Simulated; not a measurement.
**⁷⁵As NMR of the central transition in GaAsO4**

Cell: a computed structure from the Materials Project (it need not be an observed phase) whose atoms were relaxed with PBE, the cell held.

Space group P3_121 (No. 152); a = 4.9859, c = 11.4627 Å, γ = 120.00°.

| site | Wyckoff | site symmetry | x | y | z |
| --- | --- | --- | --- | --- | --- |
| Ga | 3a | .2. | 0.4481 | 0.0000 | 0.3333 |
| As | 3b | .2. | 0.4460 | 0.0000 | 0.8333 |
| O7 | 6c | 1 | 0.3005 | 0.3914 | 0.1304 |
| O13 | 6c | 1 | 0.3923 | 0.3224 | 0.3811 |

One atom of each set is listed.

Method: Kohn–Sham DFT, PBE, plane waves and PAW, scalar-relativistic, 420 eV cutoff, Γ-centred 5×5×2 k-points, Fermi–Dirac smearing 0.02 eV.

⁷⁵As has I = 3/2 and Q = 311.0 mb (Pyykkö 2018); at 18.8 T its Larmor frequency is ν₀ = 137.5 MHz. Only the quadrupole interaction is simulated: positions count from each site's isotropic chemical shift, and J coupling is left out, as are shift anisotropy and dipolar coupling, which fast spinning averages.

Simulated pattern of one As site (fast magic-angle spinning, Gaussian broadening 0.6 kHz):

(offset (kHz), height): (-19.42, 0), (-18.82, 2), (-18.22, 6), (-17.62, 7), (-17.02, 7), (-16.42, 7), (-15.82, 8), (-15.22, 8), (-14.62, 8), (-14.02, 8), (-13.42, 9), (-12.82, 15), (-12.22, 43), (-11.62, 63), (-11.02, 89), (-10.42, 75), (-9.82, 60), (-9.22, 55), (-8.62, 52), (-8.02, 51), (-7.42, 51), (-6.81, 52), (-6.21, 54), (-5.61, 57), (-5.01, 63), (-4.41, 74), (-3.81, 100), (-3.21, 93), (-2.61, 71), (-2.01, 45), (-1.41, 5), (-0.81, 0)

Problem. Which |C_Q| and η does the pattern imply?

Solution. The pattern spans 16.8 kHz before broadening and its centre of gravity is at -7.48 kHz, which fixes P_Q; the places of the horns and steps fix η. That gives P_Q = 6.41 MHz, |C_Q| = 6.38 MHz and η = 0.17. The sign of C_Q can't be read from the pattern.

Cost: a run of the calculation behind this (18 atoms in its input) needed 68 s (wall time) on one thread of Intel Xeon Platinum 8375C (Ice Lake). Launch command: `dft run input.yaml --threads 1 --pin off --max-ram 2560MiB --backend cpu --events-out ev --progress --plain --runs-dir out`. The host was shared, and the program was a development build.
